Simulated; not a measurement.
# NiH (Fm-3m): equation of state

Aim: energy against volume of NiH in PBE, for its equilibrium volume and stiffness.

Program: an electronic-structure code. These are calculated values, not measurements. Logs are shortened: lines on timing, memory, paths and dates and some standing lists are left out, and cuts for length are marked.

## Step 1: The structure

The structure is cubic, space group Fm-3m (No. 225). Conventional cell: a = 3.677 Å, b = 3.677 Å, c = 3.677 Å, α = 90.00°, β = 90.00°, γ = 90.00°. Around Ni (site symmetry m-3m) lie 6 H at 1.84 Å. Around H (site symmetry m-3m) lie 6 Ni at 1.84 Å.

The cell comes from a database or a generator and needn't be the stable form of this composition.

## Step 2: Single point, PBE, collinear spin, ferromagnetic start, 5.84 Å³/atom (volume scaled by 0.94)

Input file input.yaml:

```yaml
crystal:
  lattice:
    - [0.0, 1.8011368108, 1.8011368108]
    - [1.8011368108, 0.0, 1.8011368108]
    - [1.8011368108, 1.8011368108, 0.0]
  atoms:
    - { symbol: Ni, position: [0.0, 0.0, 0.0], spin: 1.0 }
    - { symbol: H, position: [0.5, 0.5, 0.5] }
hamiltonian:
  xc: pbe
  pseudopotentials: { kind: paw }
magnetization:
  spin_polarized: true
kpoints:
  mp_grid: { grid: [12, 12, 12] }
scf:
  occupations: { method: fermi_dirac, width: 0.05 }
output:
  forces: true
  stress: true
  eigenvalues: true
  write_density: true
  write_potential: true
  elf: true
  volumetric_format: npy
```

Potentials or basis: built-in PAW.

The run is started by

```console
$ dft run input.yaml --threads 1 --pin off --max-ram 2560MiB --backend cpu --events-out ev --progress --plain --runs-dir out
```

The log of the run:

```text
Warning: RAYON_NUM_THREADS=1 ignored (pool sized by the plan → 1); use --threads N
Engine: dft, aarch64-unknown-linux-gnu
Pseudopotentials: kind: paw
Pseudopotential: Ni, paw, valence charge 18, recommended cutoff 420 eV (normal), Ni.paw
Pseudopotential: H, paw, valence charge 1, recommended cutoff 420 eV (normal), H.paw
Functional definition: PBE
  parameter kappa = 0.804
  parameter beta = 0.06672455060314922
  exchange = pbe_x(kappa = kappa, mu = beta*pi^2/3)
  correlation = pbe_c(beta = beta)
Crystal: 2 atoms, lattice volume = 11.686 Å³
Basis set: ecut = 420 eV, 259 PW (Γ), exchange–correlation on 36×36×36 points (8 copies of the dense FFT grid, shifted against one another)
Bands: 14, of which v1, the nominal top of the filled ones, is band 10 counted from 1 (9 counted from 0)
Symmetry: 48 space group operations
Space group: Fm-3m (ITA 225), of the structure as read, at distance tolerance 2.3e-5 Å
Magnetic group: BNS 225.116 (UNI 1618), of the structure as read, at distance tolerance 2.3e-5 Å
k-points: 72 of 1728
Non-local potential: Ni, projectors of the file, l = 0: 3, l = 1: 2, l = 2: 3, l = 3: 1
Non-local potential: H, projectors of the file, l = 0: 2, l = 1: 1
PAW form: soft (Blöchl's): semilocal exchange-correlation on the pseudo side does not see the compensation charge
PAW one-centre angular grid: Ni, 590 points (default); XC on 64 Gauss nodes
PAW one-centre angular grid: H, 110 points (default); XC on 64 Gauss nodes
Initial density: superposition of atomic densities (chi_scale 0.1, normalization cell)
Starting moments: Σ|m| = 1 μB on 1 of 2 sites
Initial wavefunctions: pseudopotential atomic-orbital guess
Functional: x = pbe(κ = 0.804, μ = 0.2195149727645171), c = pbe(β = 0.06672455060314922)
SCF iter   1: F=—  HF=-5853.857850 eV  |F-HF|=—  |Δ(HF+E_count)|=         —  Δρ=1.37e-1 (↑1.37e-1 ↓5.44e-2)  dr2=8.35e-1  dr2_m=9.02e-1  M=0.274 μB ∫|m|=0.308 μB  β_m=0.30  ethr=3.10e-3  ⟨swp⟩=5.5  Hψ=9736  notcnv=0
Mixer restart at iter 1: flushing history
preconditioner: auto → none  [metal: Δε(μ)=0.024 eV  Ē_g=13.938 eV  σ=0.050 eV  W_gap=0.12  n_scr=0 (ndim 8)  ℏωp=36.0 eV  f_vac=0.000  D(μ)=1.53/eV (n_scr^D=14)]
SCF iter   2: F=—  HF=-5853.934796 eV  |F-HF|=—  |Δ(HF+E_count)|=   7.69e-2  Δρ=1.34e-1 (↑5.27e-2 ↓1.34e-1)  dr2=4.53e-1  dr2_m=8.98e-1  M=0.108 μB ∫|m|=0.133 μB  β_m=0.38  ethr=3.10e-3  ⟨swp⟩=2.5  Hψ=4222  notcnv=0  defer=11
SCF iter   3: F=—  HF=-5854.751804 eV  |F-HF|=—  |Δ(HF+E_count)|=   8.17e-1  Δρ=6.78e-2 (↑6.72e-2 ↓6.78e-2)  dr2=7.19e-3  dr2_m=4.85e-1  M=0.070 μB ∫|m|=0.090 μB  β_m=0.29  ethr=2.38e-3  ⟨swp⟩=2.6  Hψ=4171  notcnv=0  defer=18
SCF iter   4: F=—  HF=-5855.354959 eV  |F-HF|=—  |Δ(HF+E_count)|=   6.03e-1  Δρ=3.17e-2 (↑2.81e-2 ↓3.17e-2)  dr2=3.31e-3  dr2_m=9.44e-2  M=0.026 μB ∫|m|=0.035 μB  β_m=0.53  ethr=3.78e-5  ⟨swp⟩=2.5  Hψ=4587  notcnv=0  defer=18
SCF iter   5: F=—  HF=-5855.570379 eV  |F-HF|=—  |Δ(HF+E_count)|=   2.15e-1  Δρ=3.49e-3 (↑3.16e-3 ↓3.49e-3)  dr2=3.04e-3  dr2_m=2.36e-5  M=0.001 μB ∫|m|=0.001 μB  β_m=0.76  ethr=1.74e-5  ⟨swp⟩=2.2  Hψ=4112  notcnv=0  defer=22
SCF iter   6: F=—  HF=-5855.576768 eV  |F-HF|=—  |Δ(HF+E_count)|=   6.39e-3  Δρ=4.79e-3 (↑1.59e-3 ↓4.79e-3)  dr2=2.81e-3  dr2_m=3.12e-4  M=0.002 μB ∫|m|=0.002 μB  β_m=0.88  ethr=1.60e-5  ⟨swp⟩=1.0  Hψ=2335  notcnv=0  defer=22
SCF iter   7: F=—  HF=-5855.577829 eV  |F-HF|=—  |Δ(HF+E_count)|=   1.06e-3  Δρ=1.65e-3 (↑5.86e-4 ↓1.65e-3)  dr2=8.90e-5  dr2_m=1.31e-4  M=0.001 μB ∫|m|=0.001 μB  β_m=0.83  ethr=1.48e-5  ⟨swp⟩=2.1  Hψ=3036  notcnv=0  defer=22
SCF iter   8: F=—  HF=-5855.577827 eV  |F-HF|=—  |Δ(HF+E_count)|=   2.43e-6  Δρ=2.92e-4 (↑2.92e-4 ↓7.58e-5)  dr2=3.46e-6  dr2_m=3.46e-6  M=0.000 μB ∫|m|=0.000 μB  β_m=0.91  ethr=4.68e-7  ⟨swp⟩=2.0  Hψ=2891  notcnv=0  defer=22
SCF iter   9: F=—  HF=-5855.577827 eV  |F-HF|=—  |Δ(HF+E_count)|=   2.08e-7  Δρ=2.71e-5 (↑2.10e-5 ↓2.71e-5)  dr2=4.28e-9  dr2_m=6.15e-8  M=0.000 μB ∫|m|=0.000 μB  β_m=0.96  ethr=1.82e-8  ⟨swp⟩=2.2  Hψ=2717  notcnv=0  defer=22
SCF iter  10: F=—  HF=-5855.577827 eV  |F-HF|=—  |Δ(HF+E_count)|=   3.73e-9  Δρ=2.08e-6 (↑4.72e-7 ↓2.08e-6)  dr2=3.17e-10  dr2_m=9.56e-11  M=0.000 μB ∫|m|=0.000 μB  β_m=0.98  ethr=2.25e-11  ⟨swp⟩=2.1  Hψ=3349  notcnv=0  defer=22
SCF iter  11: F=-5855.577827 eV  HF=-5855.577827 eV  |F-HF|=9.09e-13  |Δ(HF+E_count)|=  2.36e-11  Δρ=1.98e-7 (↑1.98e-7 ↓7.34e-8)  dr2=9.25e-13  dr2_m=1.87e-12  M=0.000 μB ∫|m|=0.000 μB  ethr=1.67e-12  ⟨swp⟩=5.1  Hψ=9577  notcnv=0
SCF 1 converged in 11 iterations: F = -5855.577827 eV  dr2 = 9.25e-13
WARN: the starting moments were not kept: the SCF closed with an absolute magnetisation of 1.1e-6 μB, where they sum to 1 μB in size (1 site). That is at most 0.1 of that sum. Measured as dr2_m measures the in/out step, that magnetisation stands 1.7e-12 eV from none, at or under the dr2_threshold of 1.0e-7 eV: it is no larger than a step whose dr2_m would equal this threshold. The system may hold no moment; this SCF shows only that its start led to no more than that. To try another start: raise the starting moments (crystal.atoms[].spin, magnetization.per_species, magnetization.initial_magnetization, or on a non-collinear deck that types none of these the spinor_matrix: blocks that start its atoms; where the total moment is fixed, keep their sum and leave initial_magnetization as it is; typed ones take the place of any that the run laid by itself, positive ones on a crystal's lanthanoids without a Hubbard term where scf.initial_density.shell_occupations: [] is typed) or, if the notice of its spin-set hold's release reads "site moments contracting" or "site moments show no strong build", lengthen the hold (scf.mixing.spin_hold: { on: { confirm: 4 } }). Each may lead to a state that holds a moment. A second SCF, from the converged charge density, with the starting moments and any scf.initial_density.shell_occupations laid on it anew, would have followed, and was not run: the deck does not ask for one (magnetization.retry_lost_moments is false, the default). To let it run, set magnetization.retry_lost_moments: true and run the deck again, where that key's refused combinations let it; where memory then withholds it, that run's warning says so.
SCF converged after 11 iterations
Magnetization: 0.0000 μB (9.5000 up, 9.5000 down)
Absolute magnetization: 0.0000 μB (∫|ρ↑−ρ↓|, with the PAW one-centre terms)
Spin contamination: 0.0000 ħ² per cell (⟨S²⟩ above its minimum at these occupations)
Per-site moments (μB) at R_I (Å): [(6.641861112850176e-7, 0.742968934455), (1.3145902335986326e-7, 0.742968934455)]
Free energy (F): -5855.577827 eV
Harris-Foulkes:  -5855.577827 eV  (|F-HF|=9.09e-13)
Internal energy: -5855.571841 eV  (E = F + TS)
E sigma→0 (E₀):  -5855.574834 eV
Entropy (-TS):   -0.005986 eV (-2.993 meV/atom)
Fermi energy:    18.894652 eV
--- Per-component energies (eV) ---
  E_band       = -265.813371
  E_kinetic    = 300.920098
  E_local      = -3472.346618  (includes V_loc(G=0)·N_el)
  E_nonlocal   = 642.210059
  E_hartree    = 1460.098915
  E_xc         = -95.254036
  E_vxc        = -123.038952  (∫ρ·V_xc dr)
  E_paw        = -1634.584363  (= ΣΔE_a)
  E_vpaw       = -533.755307  (= ΣTr[D̂ρ^β])
  E_aug_tail   = -0.000525  (compensation charges beyond the density's cutoff)
  E_ewald      = -3056.615373
  E_smearing   = -0.005986  (= −TS)
  E_closure    = 0.000000  (closes the sum)
  Σ components = -5855.577827   (vs F -5855.577827, Δ=0.00e0)
--- Forces (eV/Å), atoms counted from 1 ---
  atom   1  Ni    -0.00000000     0.00000000    -0.00000000
  atom   2  H      0.00000000     0.00000000    -0.00000000
  max |Σ_I F_I| component: 3.62e-31 eV/Å
--- Stress (GPa, compression-positive) ---
       24.365441      -0.000000      -0.000000
       -0.000000      24.365441      -0.000000
       -0.000000       0.000000      24.365441
  P = ⅓ Tr σ = 24.3654 GPa (243.654 kbar)
--- Band table (eV; the first three rows and the last of 144) ---
  k-point 0 ↑: bands = ["-84.3788", "-44.7077", "-44.7077", "-44.7077", "5.6465", "16.5631", "16.5631", "16.5631", "17.5255", "17.5255", "34.4024", "40.3927", "40.8665", "40.8665"]
  k-point 1 ↑: bands = ["-84.3771", "-44.7201", "-44.7094", "-44.7094", "5.8883", "16.4779", "16.6197", "16.6197", "17.4914", "17.4914", "33.1500", "39.1761", "40.7025", "40.7025"]
  k-point 2 ↑: bands = ["-84.3723", "-44.7541", "-44.7141", "-44.7141", "6.5984", "16.2301", "16.7139", "16.7139", "17.4680", "17.4680", "30.5334", "37.0198", "40.3767", "40.3767"]
  k-point 71 ↓: bands = ["-84.3442", "-44.8279", "-44.8279", "-44.7780", "11.3477", "15.6253", "15.6253", "17.2646", "18.5701", "22.2892", "24.4880", "24.4880", "27.2555", "42.8183"]
```

It took 3.4 s on 1 thread of Arm Neoverse V1, shared host; peak memory 0.28 GiB.

Results:

* Free energy: -5855.5778 eV
* Pressure: 24.4 GPa
* Band gap on the k mesh: none (metal or under the smearing width)
* Net moment: 0.00 μB per cell
* Absolute moment: 0.00 μB per cell

Caveat: the starting moments weren't kept.

(Part 1 of 2 ends here.)
